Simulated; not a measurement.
## NbPO₅: field gradients at two levels of theory

Cell: an entry of the Crystallography Open Database (COD), its atoms then relaxed with PBE in this cell.

Space group P4/n:1 (No. 85); a = 6.3957, c = 4.1056 Å.

```csv
site,Wyckoff,site symmetry,x,y,z
Nb,2c,4..,0.5000,0.0000,0.7838
P,2b,-4..,0.5000,0.5000,0.5000
O5,2c,4..,0.5000,0.0000,0.2139
O7,8g,1,0.0326,0.1936,0.2835
```

One atom of each set is listed.

First run. Level of theory: DFT, PBE, plane waves and PAW, scalar-relativistic, 420 eV cutoff, Γ-centred 4×4×6 k-points, Fermi–Dirac smearing 0.02 eV.

| site | V_zz (10²¹ V/m²) | η |
| --- | --- | --- |
| Nb | -0.10 | 0.00 |
| P | 1.13 | 0.00 |
| O5 | -0.41 | 0.00 |
| O7 | 9.94 | 0.06 |

Second run. The same atoms and settings, except that the functional is r2SCAN and the cutoff is 500 eV.

Task: Given the first result, estimate the second.

Result: 

| site | V_zz | η | change of V_zz |
| --- | --- | --- | --- |
| Nb | 0.65 | 0.00 | +0.75 |
| P | 1.12 | 0.00 | -0.01 |
| O5 | -0.26 | 0.00 | +0.15 |
| O7 | 10.13 | 0.06 | +0.19 |

The largest change of V_zz is on Nb, from -0.10 to 0.65. In per cent, |V_zz| changes by -1 on P, +2 on O (all sites that start above 0.5). V_zz changes sign on Nb (same axis).

Without spin–orbit coupling (the program notes it for Nb) the gradients can shift by some per cent, and by up to a factor of two, as the program warns.
For the second run: The largest force is 0.5 eV/Å, so the atoms aren't at the calculated equilibrium and relaxing them would move these values.

Of two timed runs behind this (inputs of 14 atoms), the shorter took 39 s of wall time and the longer 87 s, on one thread of Arm Neoverse V2. Launch command: `dft run input.yaml --threads 1 --pin off --max-ram 2560MiB --backend cpu --events-out ev --progress --plain --runs-dir out`. The hosts were shared with other jobs. The program was a development build.
